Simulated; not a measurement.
# TiMo under changes of volume

One of the cells (15.989 Å³/atom); the others are scaled copies at fixed shape and fractional positions:

```xyz
2
Lattice="1.5936 -2.3604 0.0000 1.5936 2.3604 0.0000 0.0000 0.0000 4.2507" Properties=species:S:1:pos:R:3 pbc="T T T"
Mo    0.0000    0.0000    0.0000
Ti    1.5936    0.0000    2.1254
```

The cell comes from a database or a generator and needn't be the stable form of this composition.

```yaml
Program: an electronic-structure code
Functional: r2SCAN
Potentials_or_basis: built-in PAW
Cutoff: "500 eV (not typed: the program's choice for these potentials)"
k_mesh: 10 × 10 × 6
Occupations: fermi-dirac, width 0.05 eV
Spin: no spin polarisation
```

```tsv
volume (Å³/atom)	energy over the lowest point (meV/atom)	pressure (GPa)
15.030	?	?
15.350	7.36	5.8
15.669	0.00	1.7
15.989	0.37	-2.0
16.309	7.80	-5.3
16.629	21.64	-8.4
16.948	41.32	-11.1
```

What does the run at 15.030 Å³/atom give?

Energy over the lowest point 23.17 meV/atom; pressure 10.2 GPa.

Worked out: A Birch-Murnaghan fit of order 3 (a polynomial in V^(-2/3)) to the other rows has its minimum at 15.81 Å³/atom with B0 = V·E''(V) = 184 GPa and B' = 3.6 at fixed shape and positions, which overstates the stiffness. It gives 23.22 meV/atom at 15.030 Å³/atom, against the run's 23.17, and -dE/dV = 10.2 GPa, against 10.2.

Energies are extrapolated to zero smearing.

Caveats: the PAW data sets come from PBE, with cores solved anew for the run's functional, which leaves a small shift of forces and pressure.

Cost: 7 timed runs behind this (r2SCAN single point; inputs of 2 atoms) needed 6.4 to 9.1 s of wall time each (median 7.7 s), on one thread of Intel Xeon at 2.3 GHz. Launch command: `dft run input.yaml --threads 1 --pin off --max-ram 3584MiB --backend cpu --events-out ev --progress --plain --runs-dir out`. The hosts were shared, and the program was a development build.
